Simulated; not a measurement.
The calculation used an electronic-structure code, DFT PBE, scalar-relativistic, plane waves, PAW. All cells share a 420 eV cutoff and Γ-centred k meshes spaced at most about 0.3 Å⁻¹ (about 0.25 or finer for metals, 2π included). No spin polarisation.

Each guess is relaxed in cell and atoms at zero pressure, on a coarse mesh first where it starts far from rest and then on a converged one. The steps can't lower the symmetry of the start, but it can rise. Energies are static (0 K, no zero-point motion).

This guess for Sn₂Ir isn't its lowest structure:

```
Sn Ir
1.0
     6.10688    0.00000    0.00000
     0.00000    6.10688    0.00000
     0.00000    0.00000    2.25799
Sn Ir
2 1
Direct
  0.00000 0.50000 0.00000
  0.50000 0.00000 0.00000
  0.00000 0.00000 0.50000
```

Problem. What does it relax into?

Solution. P4/mmm at 28.1 Å³/atom → P4/mmm at 22.8 Å³/atom. Conventional cell: a = 4.456 Å, c = 3.450 Å. Sn has 4 Ir at 2.82 Å, 4 Sn at 3.15 Å and 2 Sn at 3.45 Å; around Ir lie 8 Sn at 2.82 Å and 2 Ir at 3.45 Å.

```cif
data_structure
_symmetry_space_group_name_H-M 'P 1'
_symmetry_Int_Tables_number 1
_cell_length_a 4.4562
_cell_length_b 4.4562
_cell_length_c 3.4495
_cell_angle_alpha 90.000
_cell_angle_beta 90.000
_cell_angle_gamma 90.000
_cell_volume 68.50
loop_
_atom_site_label
_atom_site_type_symbol
_atom_site_fract_x
_atom_site_fract_y
_atom_site_fract_z
_atom_site_occupancy
Sn1 Sn 0.00000 0.50000 0.50000 1
Sn2 Sn 0.50000 0.00000 0.50000 1
Ir1 Ir 0.00000 0.00000 0.00000 1
```

Problem. Compare it with the lowest Sn₂Ir structure at this level.

Solution. It lies 0.39 eV/atom above the lowest of the 6 forms computed, a structure that the Crystallography Open Database (COD) lists, of the fluorite type. Space group Fm-3m (No. 225), cubic, a = 6.436 Å. Sn is surrounded by 4 Ir at 2.79 Å and 6 Sn at 3.22 Å; Ir has 8 Sn at 2.79 Å. That form has 22.2 Å³/atom and no gap on its mesh, nor has the guess's end. Counting all near atoms (those within 1.25 times the shortest distance at each site; a plus sign parts nearer from farther groups), the guess's end has Sn 4+6, Ir 8+2 and the lowest form has Sn 4+6, Ir 8. Shaken at random and relaxed again, the guess's end came back.

Spin–orbit coupling, which can matter for Ir, is left out. Some types were kept out of the candidates beforehand, so the set may lack a known form.
